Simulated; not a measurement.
# LaTe (Fm-3m): single point with PBE

Aim: the single point of LaTe with PBE.

Program: an electronic-structure code. These are calculated values, not measurements. Logs are shortened: lines on timing, memory, paths and dates and some standing lists are left out, and cuts for length are marked.

## 1. The structure

It takes space group Fm-3m (No. 225, cubic). The conventional cell has a = 6.436 Å, b = 6.436 Å, c = 6.436 Å, α = 90.00°, β = 90.00°, γ = 90.00°. La (site symmetry m-3m) has 6 Te at 3.22 Å as nearest neighbours. Te (site symmetry m-3m) is surrounded by 6 La at 3.22 Å.

## 2. Single point, PBE

input.yaml

```yaml
crystal:
  lattice:
    - [0.0, 3.218, 3.218]
    - [3.218, 0.0, 3.218]
    - [3.218, 3.218, 0.0]
  atoms:
    - { symbol: La, position: [0.0, 0.0, 0.0] }
    - { symbol: Te, position: [0.5, 0.5, 0.5] }
hamiltonian:
  xc: pbe
  pseudopotentials: { kind: paw }
kpoints:
  mp_grid: { grid: [7, 7, 7] }
scf:
  occupations: { method: gaussian, width: 0.03 }
output:
  forces: true
  stress: true
  eigenvalues: true
```

Potentials or basis: built-in PAW.

Started as:

```sh
$ dft run input.yaml --threads 2 --pin off --max-ram 5632MiB --backend cpu --events-out ev --progress --plain --runs-dir out
```

Output:

```text
Warning: RAYON_NUM_THREADS=2 ignored (pool sized by the plan → 2); use --threads N
Engine: dft, x86_64-unknown-linux-gnu
Pseudopotentials: kind: paw
Pseudopotential: La, paw, valence charge 11, recommended cutoff 420 eV (normal), La.paw
Pseudopotential: Te, paw, valence charge 16, recommended cutoff 420 eV (normal), Te.paw
Functional definition: PBE
  parameter kappa = 0.804
  parameter beta = 0.06672455060314922
  exchange = pbe_x(kappa = kappa, mu = beta*pi^2/3)
  correlation = pbe_c(beta = beta)
Crystal: 2 atoms, lattice volume = 66.648 Å³
Basis set: ecut = 420 eV, 1291 PW (Γ), exchange–correlation on 64×64×64 points (8 copies of the dense FFT grid, shifted against one another)
Bands: 18, of which v1, the nominal top of the filled ones, is band 14 counted from 1 (13 counted from 0)
Symmetry: 48 space group operations
Space group: Fm-3m (ITA 225), of the structure as read, at distance tolerance 4.1e-5 Å
k-points: 20 of 343
Non-local potential: La, projectors of the file, l = 0: 3, l = 1: 2, l = 2: 2, l = 3: 3
Non-local potential: Te, projectors of the file, l = 0: 2, l = 1: 2, l = 2: 2, l = 3: 2
PAW form: soft (Blöchl's): semilocal exchange-correlation on the pseudo side does not see the compensation charge
PAW one-centre angular grid: La, 590 points (default); XC on 64 Gauss nodes
PAW one-centre angular grid: Te, 590 points (default); XC on 64 Gauss nodes
Initial density: superposition of atomic densities (neutral atoms: chi_scale 0, normalization atom), corrected by the library's trained network
Initial wavefunctions: pseudopotential atomic-orbital guess
Functional: x = pbe(κ = 0.804, μ = 0.2195149727645171), c = pbe(β = 0.06672455060314922)
SCF iter   1: F=—  HF=-13233.220684 eV  |F-HF|=—  |Δ(HF+E_count)|=         —  Δρ=1.93e-3  dr2=2.55e-3  ethr=1.77e-3  ⟨swp⟩=6.0  Hψ=1705  notcnv=0
preconditioner: auto → none  [insulator: Δε(μ)=0.072 eV  Ē_g=11.092 eV  σ=0.030 eV  W_gap=0.60  n_scr=14 (ndim 8)  ℏωp=17.6 eV  f_vac=0.000  D(μ)=3.00/eV (n_scr^D=26)  ε∞_Penn≈3.5]
SCF iter   2: F=—  HF=-13233.218957 eV  |F-HF|=—  |Δ(HF+E_count)|=   1.73e-3  Δρ=5.74e-4  dr2=3.24e-4  ethr=9.45e-6  ⟨swp⟩=2.5  Hψ=895  notcnv=0  defer=6
SCF iter   3: F=—  HF=-13233.218948 eV  |F-HF|=—  |Δ(HF+E_count)|=   9.26e-6  Δρ=3.17e-4  dr2=5.84e-5  ethr=1.20e-6  ⟨swp⟩=2.5  Hψ=659  notcnv=0  defer=6
SCF iter   4: F=—  HF=-13233.218956 eV  |F-HF|=—  |Δ(HF+E_count)|=   8.02e-6  Δρ=1.35e-4  dr2=6.18e-6  ethr=2.16e-7  ⟨swp⟩=2.5  Hψ=504  notcnv=0  defer=6
SCF iter   5: F=—  HF=-13233.218965 eV  |F-HF|=—  |Δ(HF+E_count)|=   8.84e-6  Δρ=2.78e-5  dr2=2.97e-7  ethr=2.29e-8  ⟨swp⟩=2.7  Hψ=581  notcnv=0  defer=6
SCF iter   6: F=-13233.218965 eV  HF=-13233.218965 eV  |F-HF|=9.34e-9  |Δ(HF+E_count)|=   3.42e-7  Δρ=3.67e-6  dr2=5.25e-9  ethr=3.70e-10  ⟨swp⟩=7.5  Hψ=1781  notcnv=0
SCF 1 converged in 6 iterations: F = -13233.218965 eV  dr2 = 5.25e-9
SCF converged after 6 iterations
Free energy (F): -13233.218965 eV
Harris-Foulkes:  -13233.218965 eV  (|F-HF|=9.34e-9)
Internal energy: -13233.217575 eV  (E = F + TS)
E sigma→0 (E₀):  -13233.218270 eV
Entropy (-TS):   -0.001390 eV (-0.695 meV/atom)
Fermi energy:    11.641397 eV
--- Per-component energies (eV) ---
  E_band       = -279.030655
  E_kinetic    = 373.317811
  E_local      = -1631.448745  (includes V_loc(G=0)·N_el)
  E_nonlocal   = -212.865693
  E_hartree    = 945.199064
  E_xc         = -264.125677
  E_vxc        = -252.514090  (∫ρ·V_xc dr)
  E_paw        = -10080.554205  (= ΣΔE_a)
  E_vpaw       = -445.919837  (= ΣTr[D̂ρ^β])
  E_aug_tail   = -0.000190  (compensation charges beyond the density's cutoff)
  E_ewald      = -2362.739939
  E_smearing   = -0.001390  (= −TS)
  E_closure    = -0.000000  (closes the sum)
  Σ components = -13233.218965   (vs F -13233.218965, Δ=0.00e0)
--- Forces (eV/Å), atoms counted from 1 ---
  atom   1  La    -0.00000000     0.00000000    -0.00000000
  atom   2  Te     0.00000000    -0.00000000     0.00000000
  max |Σ_I F_I| component: 3.04e-29 eV/Å
--- Stress (GPa, compression-positive) ---
        1.384478       0.000000      -0.000000
       -0.000000       1.384478      -0.000000
        0.000000       0.000000       1.384478
  P = ⅓ Tr σ = 1.3845 GPa (13.845 kbar)
--- Band table (eV; the first three rows and the last of 20) ---
  k-point 0: bands = ["-25.8941", "-25.8941", "-25.8713", "-25.8713", "-25.8713", "-21.8999", "-5.5648", "-5.5648", "-5.5648", "-0.7810", "9.2286", "9.2286", "9.2286", "11.5453", "11.5453", "11.5453", "12.1998", "12.1998"]
  k-point 1: bands = ["-25.8942", "-25.8942", "-25.8712", "-25.8712", "-25.8712", "-21.8957", "-5.6651", "-5.5669", "-5.5669", "-0.5795", "8.4266", "8.7787", "8.7787", "11.5800", "11.7836", "11.7836", "12.5800", "12.5800"]
  k-point 2: bands = ["-25.8943", "-25.8943", "-25.8711", "-25.8709", "-25.8709", "-21.8861", "-5.8710", "-5.5716", "-5.5716", "-0.1220", "7.1965", "8.0992", "8.0992", "11.7892", "12.3052", "12.3052", "12.8257", "12.8257"]
  k-point 19: bands = ["-25.8963", "-25.8941", "-25.8710", "-25.8708", "-25.8703", "-21.8671", "-5.8087", "-5.7794", "-5.6704", "-0.1212", "7.4212", "7.9861", "8.0578", "11.7262", "12.2962", "12.7746", "12.8035", "12.8563"]
```

Run time: 0.83 s. Hardware: 2 threads of Intel Xeon Platinum 8488C (Sapphire Rapids), shared host; peak memory 0.42 GiB.

Results:

* Free energy: -13233.2190 eV
* Pressure: 1.4 GPa
* Band gap on the k mesh: none (metal or under the smearing width)

Levels at points of the mesh, in eV from the Fermi level:
| k point | band 10 | band 11 | band 12 | band 13 | band 14 | band 15 | band 16 | band 17 | band 18 |
| --- | --- | --- | --- | --- | --- | --- | --- | --- | --- |
| (0.00, 0.00, 0.00) | -12.42 | -2.41 | -2.41 | -2.41 | -0.10 | -0.10 | -0.10 | 0.56 | 0.56 |
